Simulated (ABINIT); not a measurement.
Runs of ABINIT 10.8.3 (patched build) on MgAu. The structure is cubic, space group Pm-3m (No. 221). Conventional cell: a = 3.259 Å, b = 3.259 Å, c = 3.259 Å, α = 90.00°, β = 90.00°, γ = 90.00°. Au (site symmetry m-3m) has 8 Mg at 2.82 Å as nearest neighbours. Mg (site symmetry m-3m) has 8 Au at 2.82 Å as nearest neighbours. 

```csv
task,level,potentials or basis,cell,k mesh,cutoff (eV),smearing,bands in the sums,broadening (eV),scissor shift (eV),tensor components,cell freedom (optcell),gap on the mesh (eV),pressure (GPa)
optical spectrum,PBEsol,PseudoDojo NC SR PBEsol v0.4.1 standard,as given,"12 × 12 × 12, shifted",1034,methfessel-paxton 0.2 eV,26,0.1,0,[11],-,-,-0.7
single point,PBEsol,PseudoDojo NC SR PBEsol v0.4.1 standard,as given,6 × 6 × 6,1034,fermi-dirac 0.05 eV,-,-,-,-,-,none,(a)
relaxation of cell and atoms,PBEsol,PseudoDojo NC SR PBEsol v0.4.1 standard,relaxed,6 × 6 × 6,1143,fermi-dirac 0.05 eV,-,-,-,-,2,none,0.0
optical spectrum,LDA,PseudoDojo NC SR LDA v0.4.1 standard,as given,"12 × 12 × 12, shifted",1088,fermi-dirac 0.1 eV,20,0.2,0,[11],-,-,-3.6
single point,LDA,PseudoDojo NC SR LDA v0.4.1 standard,as given,6 × 6 × 6,1088,fermi-dirac 0.05 eV,-,-,-,-,-,none,-3.2
phonons,LDA,PseudoDojo NC SR LDA v0.4.1 standard,as given,10 × 10 × 10,1088,methfessel-paxton 0.136 eV,-,-,-,-,-,none,-3.6
```

Alike in all rows: no spin polarisation.

Estimate the missing entries.

(a) -0.2.

Caveats: the intraband (Drude) term is left out (some runs); spectra need much finer meshes, so this one isn't converged (some runs); the cell is more than 3 GPa from zero pressure, which shifts response properties (some runs).

A k mesh can miss the band edges, and the runs leave out spin-orbit coupling on Au.

A gap of «none» marks a metal or a gap under the smearing width.

Not every run made on this cell is shown here.

Time and hardware: 6 timed runs behind this took 26 s to 11 min of wall time each (median 2.7 min), on 1 to 4 threads or MPI ranks of various Arm Neoverse and Intel Xeon processors. Among them: LDA single point (2 atoms), 26 s on one thread; PBEsol cell relaxation (2 atoms), 27 s on 4 MPI ranks; PBEsol single point (2 atoms), 63 s on one thread; LDA phonon run, 7.5 min on one thread. The times give a sense of scale, and aren't a controlled comparison. The hosts were shared, so the times are rough.
